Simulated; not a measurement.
HgS: equation of state with BPBE

Crystal: HgS.

```
Hg S
1.0
     0.00000    2.79076    2.79076
     2.79076    0.00000    2.79076
     2.79076    2.79076    0.00000
Hg S
1 1
Cartesian
  0.0000 0.0000 0.0000
  2.7908 2.7908 2.7908
```

Measurements of this composition are mostly on another form, of space group No. 152.

```json
{
  "Program": "unnamed code",
  "Task": "equation of state",
  "Functional": "BPBE",
  "Potentials or basis": "built-in PAW",
  "Cutoff": "420 eV",
  "Density cutoff": "1680 eV",
  "k mesh": "8 × 8 × 8",
  "Occupations": "fermi-dirac, width 0.05 eV",
  "Spin": "no spin polarisation"
}
```

The equilibrium volume is 21.47 Å³/atom, the bulk modulus is 68 GPa and the pressure derivative of the bulk modulus is 5.2.

Energy against volume, from the lowest point:
```tsv
volume (Å³/atom)	energy (meV/atom)
20.431	11.51
20.866	3.54
21.301	0.00
21.736	0.39
22.170	4.23
22.605	11.12
23.040	20.69
```

All runs of the series together: 6.8 s on 2 threads of Arm Neoverse V1 (shared host).

Caveat: the potentials were made for another functional, which shifts forces and pressure. The run has no spin-orbit coupling, so splittings on Hg are missing.
